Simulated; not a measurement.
# What DFT gives for ThTeO

```
Th Te O
1.0
     4.14940    0.00000    0.00000
     0.00000    4.14940    0.00000
     0.00000    0.00000    7.58761
Th Te O
2 2 2
Direct
  0.25000 0.25000 0.17116
  0.75000 0.75000 0.82884
  0.25000 0.25000 0.63421
  0.75000 0.75000 0.36579
  0.75000 0.25000 0.00000
  0.25000 0.75000 0.00000
```

Level: PBE, no spin polarisation; 420 eV; 8×8×5 Γ-centred mesh; fermi-dirac occupations (width 0.1 eV); the program, fixed geometry.

(1) Is the cell too large or too small?

(2) Metal or insulator? Give the gap.

(3) Which orbitals make up the band edges?

(4) Describe some of the short contacts.

(5) Where is the largest force?

Origin: a database entry at a rescaled volume. Caveats: no spin-orbit coupling, which can shift this gap by tenths of an eV; the gap is not wide against the smearing.

## Answers

(1) The pressure is 0.0 GPa (compression positive), so with the atoms held at these fractions the cell is close to zero pressure.

(2) The gap is 0.19 eV, direct at the points sampled.

(3) Within 0.7 eV of the edges, the states project mainly on Te p (68 %) below the gap and on Th f (45 %) and Th d (42 %) above it.

(4) Th–O at 2.45 Å: least valence density 0.44 e/Å³ and ELF 0.24 there. Te–Th at 3.28 Å: least valence density 0.23 e/Å³ and ELF 0.30 there. Te–O at 3.47 Å: least valence density 0.10 e/Å³ and ELF 0.10 there, a closed-shell (ionic or weak) contact. These are pseudo-fields; inside the PAW spheres they differ from the all-electron ones.

(5) The largest is on Th1 (and as large on other atoms): 0.36 eV/Å, components (0.00, 0.00, -0.36). It makes 58° with the line to a nearest neighbour, O5 at 2.45 Å.

Cost: the run behind this (6 atoms in its input) took 64 s (wall time) on one thread (processor not recorded). The program was a development build.
